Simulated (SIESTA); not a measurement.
Runs of SIESTA 5.4.2 on GaP. Symmetry: P6_3mc, No. 186, hexagonal system. Conventional cell: a = 3.842 Å, b = 3.842 Å, c = 6.333 Å, α = 90.00°, β = 90.00°, γ = 120.00°. Around Ga (site symmetry 3m) lie 4 P at 2.36 to 2.37 Å. P (site symmetry 3m) is surrounded by 4 Ga at 2.36 to 2.37 Å. Measurements of this composition are mostly on another form, of space group No. 216.

```tsv
task	level	potentials or basis	cell	k mesh	optimiser	force tolerance	broadening (eV)	window to (eV)	optical mesh offset	energy shift	gap on the mesh (eV)	pressure (GPa)	relaxed volume (Å³/atom)	largest force (eV/Å)
relaxation of cell and atoms	PBE	PseudoDojo 0.4 standard (PBE files), DZP (energy shift 0.01 Ry)	relaxed	8 × 8 × 4	Broyden	0.01 eV/Å	-	-	-	0.01 Ry	1.31	-0.1	(b)	-
relaxation of cell and atoms	PBE	PseudoDojo 0.4 standard (PBE files), DZ (energy shift 0.002 Ry; radii capped at 9.5 bohr)	relaxed	8 × 8 × 4	CG	0.04 eV/Å	-	-	-	0.002 Ry	1.25	0.0	(a)	0.01
relaxation of cell and atoms	PBEsol	PseudoDojo 0.4 standard (PBEsol files), DZP (energy shift 0.002 Ry; radii capped at 9.5 bohr)	relaxed	8 × 8 × 4	CG	0.02 eV/Å	-	-	-	0.002 Ry	1.20	0.0	20.42	-
optical spectrum	PBE	PseudoDojo 0.4 standard (PBE files), DZP (energy shift 0.002 Ry; radii capped at 9.5 bohr)	as given	6 × 6 × 3	-	-	0.2 eV	40 eV	true	0.002 Ry	1.30	3.8	-	0.02
```

Alike in all rows: no spin polarisation; smearing fermi-dirac 0.05 eV; grid cutoff 800 Ry.

Task: Estimate the missing entries.

Result: (a) 21.75; (b) 20.72.

Caveats: semicore shells carry a single zeta, which can move pressures by several GPa and volumes by a few percent; the basis of atomic orbitals isn't converged, which shifts pressures, moduli and gaps; the basis has no polarisation orbitals (some runs); the basis holds too few empty states to meet the f-sum rule, so the spectrum is short of weight at high energy (some runs); spectra need much finer meshes, so this one isn't converged (some runs); independent-particle spectra lack excitons (some runs); an odd mesh through Γ misses points on the zone boundary, where band edges often lie (some runs).

A k mesh can miss the band edges, and the runs leave out spin-orbit coupling on Ga.

Run times: 4 timed runs behind this (inputs of 4 atoms) took 2.4 to 11 min of wall time each, on one thread of Arm Neoverse V1 or Arm Neoverse V2. Of these: PBE cell relaxation (2 runs), 3.4 to 5.4 min each; PBEsol cell relaxation, 11 min. Launch command of the longest: `siesta < GaP.fdf > GaP.out 2>&1`. The times give a sense of scale, and aren't a controlled comparison. The hosts were shared with other jobs.
